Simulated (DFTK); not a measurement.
Write the native input for DFTK 0.8.2 that does the following.

| Item | Value |
| --- | --- |
| Task | single point |
| Functional | PBE |
| Potentials or basis | dojo.nc.sr.pbe.v0_4_1.standard.upf (PBE) |
| Cutoff | 1143 eV |
| k mesh | 9 × 9 × 8 |
| Occupations | fermi-dirac, width 0.05 eV |
| Spin | no spin polarisation |
| Valence electrons | Ru 16, Ta 13 |
| SCF tolerance on the density | 1e-06 |

Crystal: TaRu.

```xyz
2
Lattice="3.0530 0.0000 0.0000 0.0000 3.0530 0.0000 0.0000 0.0000 3.3890" Properties=species:S:1:pos:R:3 pbc="T T T"
Ta    1.5265    1.5265    1.6945
Ru    0.0000    0.0000    0.0000
```

These files were run (other wordings do the same):

run.jl

```julia
using DFTK
using PseudoPotentialData
using Unitful, UnitfulAtomic
using LinearAlgebra, Printf
include("save.jl")
disable_threading()

# lattice vectors are the columns
lattice = austrip(1u"Å") * [         3.053            0.0            0.0;
                      0.0          3.053            0.0;
                      0.0            0.0          3.389]
symbols   = [:Ta, :Ru]
positions = [[0.5, 0.5, 0.5],
             [0.0, 0.0, 0.0]]
pseudopotentials = PseudoFamily("dojo.nc.sr.pbe.v0_4_1.standard.upf")
elements = Dict(s => ElementPsp(s, pseudopotentials) for s in unique(symbols))
atoms    = [elements[s] for s in symbols]

build_model(lattice, positions; symmetries=true) =
    model_DFT(lattice, atoms, positions;
              functionals=PBE(),
              temperature=austrip(0.05u"eV"),
              smearing=Smearing.FermiDirac(),
              symmetries)
Ecut  = 42.0  # hartree
kgrid = [9, 9, 8]
tol   = 1e-6
to_GPa = ustrip(uconvert(u"GPa", 1u"hartree/bohr^3"))

model = build_model(lattice, positions)
basis = PlaneWaveBasis(model; Ecut, kgrid)
display(basis)
scfres = self_consistent_field(basis;
                               tol,
                               nbandsalg=AdaptiveBands(model; n_bands_converge=19))
display(scfres.energies)
@printf "Fermi level: %.6f eV\n" ustrip(auconvert(u"eV", something(scfres.εF, NaN)))
forces = compute_forces_cart(scfres)
println("Forces (eV/Å)")
for (s, f) in zip(symbols, forces)
    @printf "%-3s %12.6f %12.6f %12.6f\n" s ustrip.(auconvert.(u"eV/Å", f))...
end
stress = compute_stresses_cart(scfres)
println("Stress (GPa)")
display(round.(stress * to_GPa; digits=4))
println("Levels at the first k-point (eV): ", round.(ustrip.(auconvert.(u"eV", scfres.eigenvalues[1][1:scfres.n_bands_converge])); digits=4))
save_scf!(scfres; forces, stress)
```

Potentials or basis: dojo.nc.sr.pbe.v0_4_1.standard.upf (PBE).

The run is started by

```console
$ julia --threads=1 run.jl  # save.jl only writes the numbers to a file and isn't shown; printed stress counts tension as positive; times include loading and compiling
```

Results of the run:

```json
{
  "Pressure": "3.4 GPa",
  "Band gap on the k mesh": "none (metal or under the smearing width)"
}
```

It took 2.7 min on 1 thread of Intel(R) Xeon(R) 6975P-C (Granite Rapids), with other jobs on the host, peak memory 2.2 GiB.
